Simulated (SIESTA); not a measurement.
Crystal: GaP.

```
CELL_PARAMETERS angstrom
3.84172 0.00000 0.00000
-1.92086 3.32703 0.00000
0.00000 0.00000 6.33293
ATOMIC_POSITIONS crystal
Ga 0.33333 0.66667 0.00005
Ga 0.66667 0.33333 0.50005
P 0.33333 0.66667 0.37395
P 0.66667 0.33333 0.87395
```

Measurements of this composition are mostly on another form, of space group No. 216.

Base run:

| Property | Result |
| --- | --- |
| Program | SIESTA 5.4.2 |
| Functional | vdW-DF-cx |
| Potentials or basis | PseudoDojo 0.4 standard (PBE files) |
| Basis | DZP (energy shift 0.002 Ry; radii capped at 9.5 bohr) |
| Grid cutoff | 800 Ry |
| Energy shift | 0.002 Ry |
| k mesh | 8 × 8 × 4 |
| Occupations | fermi-dirac, width 0.05 eV |
| Spin | no spin polarisation |

Its results: band gap on the k mesh 1.26 eV, direct; pressure 2.2 GPa; largest force 0.023 eV/Å.

Task: The run is repeated on the same cell with these changes: functional from vdW-DF-cx to PBE; basis from DZP (energy shift 0.002 Ry; radii capped at 9.5 bohr) to TZP (energy shift 0.002 Ry; radii capped at 9.5 bohr). What comes out?

Result: Band gap on the k mesh 1.31 eV, direct; pressure 3.4 GPa; largest force 0.012 eV/Å.

Several settings changed at once, so the effect can't be laid on one alone.

Caveats: semicore shells carry a single zeta, which can move pressures by several GPa and volumes by a few percent; the basis of atomic orbitals isn't converged, which shifts pressures, moduli and gaps; the potentials were made for another functional, which shifts forces and pressure (some runs).

Wall time of the runs with 4 atoms in the input: vdW-DF-cx band structure, 3.3 min; PBE band structure, 3.6 min. They ran on one thread of Arm Neoverse V1. This isn't a like-for-like benchmark. The hosts were shared, so the times are rough.
